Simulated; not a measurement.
# Two states of SrCuO2

```
O Cu Sr
1.0
     1.79718    8.21056    0.00000
     1.79718   -8.21056    0.00000
     0.00000    0.00000   -3.90830
O Cu Sr
4 2 2
Cartesian
  1.7972 7.2581 -2.9312
  1.7972 -7.2581 -0.9771
  1.7972 -5.2383 -2.9312
  1.7972 5.2383 -0.9771
  1.7972 -7.1924 -2.9312
  1.7972 7.1924 -0.9771
  1.7972 -2.9558 -2.9312
  1.7972 2.9558 -0.9771
```

Single point with r2SCAN, with U_eff = 6.0 eV on Cu d (all-electron-ortho-atomic projectors). Cutoff 500 eV, PAW datasets, 5×5×5 Γ-centred k mesh, gaussian filling (width 0.2295 eV).

State A: Cu5 up, Cu6 down (collinear spin). State B: Cu5 up, Cu6 up (collinear spin).

**Question.** Compare the two self-consistent states.

**Answer.** State B is lower by 3.1 meV an atom at zero smearing.

| state | free energy (meV/atom) | largest moment in a small sphere (μB) | net moment (μB/cell) | gap on mesh (eV) | pressure (GPa) | largest force (eV/Å) |
| --- | --- | --- | --- | --- | --- | --- |
| A | 3.1 | 0.72 | 0.00 | 1.21 | 0.4 | 2.37 |
| B | 0.0 | 0.71 | 2.00 | 1.02 | 0.4 | 2.37 |

Origin: a database entry at a rescaled volume. Caveats: forces this large suggest misplaced atoms in the database entry; atoms or cell far from equilibrium; wide smearing; an odd or shifted mesh can miss the band edges, so this level's true gap may be smaller.

Cost: of two timed runs behind this (inputs of 8 atoms), the shorter took 2.5 min of wall time and the longer 2.8 min, on one thread (processor not recorded). The program was a development build.
